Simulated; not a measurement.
Input and command of a calculation (plane waves; scalar-relativistic PAW potentials unless the input names others):

```yaml
crystal:
  lattice:
    - [4.4386986706, 0.0, 0.0]
    - [0.0, 4.4386986706, 0.0]
    - [0.0, 0.0, 4.4386986706]
  atoms:
    - { symbol: Ca, position: [0.0, 0.0, 0.0], spin: 2.0 }
    - { symbol: Zn, position: [0.5, 0.5, 0.0] }
    - { symbol: Zn, position: [0.5, 0.0, 0.5] }
    - { symbol: Zn, position: [0.0, 0.5, 0.5] }
basis:
  ecutwfc: 420
kpoints:
  mp_grid: { grid: [10, 10, 10] }
hamiltonian:
  xc: pbesol
scf:
  occupations: { method: gaussian, width: 0.1 }
  max_iter: 75
output:
  forces: true
  eigenvalues: true
  stress: true
```

```bash
dft run input.yaml --threads 1 --pin off --max-ram 1331MiB --backend cpu --events-out ev --progress --plain --runs-dir out
```

Problem. What will the program do with this input?

Solution. The program refuses it, because of a moment without spin polarisation (crystal.atoms[0].spin: not typed → 2.0). Without that key it is accepted.

Abridged log:
```
Error: inconsistent input (magnetization.spin_polarized): false but per-atom `spin:`, `per_species`, `initial_magnetization`, `magnetic_field`, or `spin_locking` is set
```